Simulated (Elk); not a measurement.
# Band table of a virtual crystal with nuclear charges 2.80, 2.80, 34.00

```
cell (Å)
  0.0000 3.0025 3.0025
  3.0025 0.0000 3.0025
  3.0025 3.0025 0.0000
atom  nuclear charge  fractional position
  1  2.80  0.2500 0.2500 0.2500
  2  2.80  0.7500 0.7500 0.7500
  3  34.00  0.0000 0.0000 0.0000
```

The cell is entry 9009061 of the Crystallography Open Database, unrelaxed.

Computed with Elk 11.2.3 (with local patches); functional LDA, scalar-relativistic. Settings: a Γ-centred 9×9×9 k mesh, Fermi–Dirac smearing of 0.054 eV, R·Kmax = 7.5, lmax = 8, sphere radii Z=2.80 1.98, Se 2.64 bohr, no spin polarisation. Methods: all-electron APW+lo with Dirac cores.

This run: nuclear charge of Li moved to 2.8.

Fractional nuclear charges stand for the mean of neighbouring elements (virtual-crystal approximation).

Elk's basis wasn't converged run by run.

Path points, in fractions of the reciprocal vectors: Γ (0.000, 0.000, 0.000), X (0.500, 0.000, 0.500), U (0.625, 0.250, 0.625), K (0.375, 0.375, 0.750), L (0.500, 0.500, 0.500), W (0.500, 0.250, 0.750). The distance column jumps between branches of the path. Levels in eV from the Fermi level; bands 8 to 12, counted from the lowest band of the run. The gap is zero.

```
# k(1/Å) point b8 b9 b10 b11 b12
0.000 Γ -11.10 0.34 0.34 0.34 4.21
0.149 - -11.08 0.17 0.26 0.26 4.43
0.299 - -11.04 -0.22 0.03 0.03 4.85
0.448 - -10.97 -0.66 -0.26 -0.26 4.98
0.598 - -10.89 -1.04 -0.54 -0.54 4.60
0.747 - -10.82 -1.33 -0.77 -0.77 4.09
0.897 - -10.77 -1.51 -0.92 -0.92 3.72
1.046 X -10.75 -1.57 -0.97 -0.97 3.58
1.170 - -10.75 -1.55 -1.06 -0.94 3.75
1.293 - -10.75 -1.50 -1.29 -0.85 4.19
1.416 U -10.75 -1.53 -1.40 -0.72 4.74
2.057 K -10.75 -1.53 -1.40 -0.72 4.74
2.196 - -10.77 -1.72 -1.25 -0.52 5.37
2.334 - -10.80 -1.77 -1.05 -0.30 5.93
2.473 - -10.85 -1.64 -0.80 -0.09 6.41
2.612 - -10.92 -1.33 -0.52 0.09 5.86
2.751 - -10.99 -0.88 -0.21 0.22 5.31
2.889 - -11.05 -0.34 0.07 0.30 4.82
3.028 - -11.09 0.14 0.27 0.33 4.40
3.167 Γ -11.10 0.34 0.34 0.34 4.21
3.318 - -11.08 0.08 0.31 0.31 4.43
3.469 - -11.04 -0.53 0.21 0.21 4.88
3.620 - -10.97 -1.19 0.09 0.09 5.35
3.771 - -10.90 -1.75 -0.02 -0.02 5.76
3.922 - -10.85 -2.11 -0.10 -0.10 6.07
4.073 L -10.83 -2.23 -0.13 -0.13 6.19
4.196 - -10.82 -2.20 -0.23 -0.17 6.30
4.320 - -10.81 -2.11 -0.48 -0.29 6.29
4.443 - -10.79 -1.97 -0.78 -0.49 6.01
4.566 - -10.77 -1.78 -1.05 -0.73 5.80
4.689 - -10.75 -1.54 -1.23 -1.00 5.67
4.813 W -10.75 -1.29 -1.29 -1.26 5.62
4.944 - -10.75 -1.40 -1.22 -1.17 5.07
5.074 - -10.75 -1.49 -1.13 -1.07 4.32
5.205 - -10.75 -1.55 -1.02 -1.00 3.78
5.336 X -10.75 -1.57 -0.97 -0.97 3.58
```

The Elk run behind this (3 atoms in its input) needed 23 s (wall time) on one thread of Intel Xeon Platinum 8488C (Sapphire Rapids). The command was `OMP_NUM_THREADS=1 elk`. The host was shared, so the time is rough.
